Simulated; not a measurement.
# MnPt3

The computed numbers are results of PBE with spin–orbit coupling (two-component spinors) in a plane-wave PAW code at 420 eV, 8×8×8 k-mesh, Gaussian smearing of 0.05 eV; PAW files: the program's generated set soft_2.

```
CELL_PARAMETERS angstrom
3.92343 0.00000 0.00000
0.00000 3.92343 0.00000
0.00000 0.00000 3.92343
ATOMIC_POSITIONS crystal
Mn 0.00000 0.00000 0.00000
Pt 0.00000 0.50000 0.50000
Pt 0.50000 0.00000 0.50000
Pt 0.50000 0.50000 0.00000
```

The chain of runs began from a cell as deposited in COD, expanded in volume.

Magnetic state: ferromagnetic, site spin moments Mn 3.50; Pt 0.14 μB, along [001] (Cartesian), which lowers the symmetry.

The cell is relaxed to zero pressure at this level.

The cell has space group Pm-3m (read at 0.01 Å). In it the stress is 0.01, 0.01, -0.03, 0.00, 0.00, 0.00 GPa and the largest force component 0.000 eV/Å. Each change below starts from this cell, without further relaxation. Stress is in GPa, positive in compression, in the order xx, yy, zz, yz, xz, xy; energies are counted from the cell above and are free energies with the smearing's entropy, which match forces and stress in a metal.

Q: One atom was moved along a Cartesian axis, and these forces appeared. Which atom, and about how far?
```
atom  Fx (eV/Å)     Fy     Fz
 Mn1      0.062  0.000  0.000
 Pt2      0.141  0.000  0.000
 Pt3     -0.001  0.000  0.000
 Pt4     -0.203  0.000  0.000
```

A: Atom 4 (Pt) is moved by 0.02 Å along x; the energy changes by 2.0 meV per cell.

Q: A single strain component, atoms carried along, gave the stress 3.28, 1.78, 1.75, 0.00, 0.00, 0.00. Which component, and about how large?

A: An engineering strain of -1 % in xx; the energy changes by 6.2 meV per cell.

Site moments are of spin, integrated over Gaussian weights of 0.5 Å, which gives about a tenth less on f atoms than spheres do. No antiparallel order was tried.

Run times: 3 timed runs behind this (inputs of 4 atoms) took 54 s to 1.8 min of wall time each, on 4 threads of Intel Xeon Platinum 8488C (Sapphire Rapids). Launch command: `dft run input.yaml --threads 4 --pin off --max-ram 7168MiB --backend cpu --events-out ev --progress --plain --runs-dir out`. The hosts were shared, so the times are rough. The program was a development build.
